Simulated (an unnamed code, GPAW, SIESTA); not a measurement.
**BiO: programs and potentials compared**

```
Bi O
1.0
     1.99990    1.15464    3.12233
    -1.99990    1.15464    3.12233
     0.00000   -2.30928    3.12233
Bi O
1 1
Direct
  0.00727 0.00727 0.00727
  0.26773 0.26773 0.26773
```

The cell comes from a database or a generator and needn't be the stable form of this composition.

Alike in all runs: task band structure; functional PBEsol; k mesh 8 × 8 × 8; occupations fermi-dirac, width 0.05 eV; no spin polarisation; no spin-orbit coupling. Pressure is positive in compression and, in plane waves, holds the error of the finite cutoff, which the unnamed code's Pulay term estimates and takes out.

```tsv
program and potentials	plane-wave cutoff (eV)	notes	pressure (GPa)
SIESTA, files PseudoDojo sr-pbesol-0.4.1-standard, DZP (energy shift 0.003 Ry; two zetas on semicore shells)	-	atomic basis; 10.5 valence electrons an atom on average	-0.65
GPAW, PAW data sets generated for this functional	800	10.5 valence electrons an atom on average	?
unnamed code, all-electron LAPW, scalar-relativistic	-	-	-2.90
unnamed code, PAW datasets made for the crystal	280	14.5 valence electrons an atom on average	-2.90
```

**Question.** Estimate from the other rows what the run with GPAW, PAW data sets generated for this functional gave.

**Answer.** Pressure -3.15 GPa. The other rows, which needn't bracket it: pressure -2.90 to -0.65.
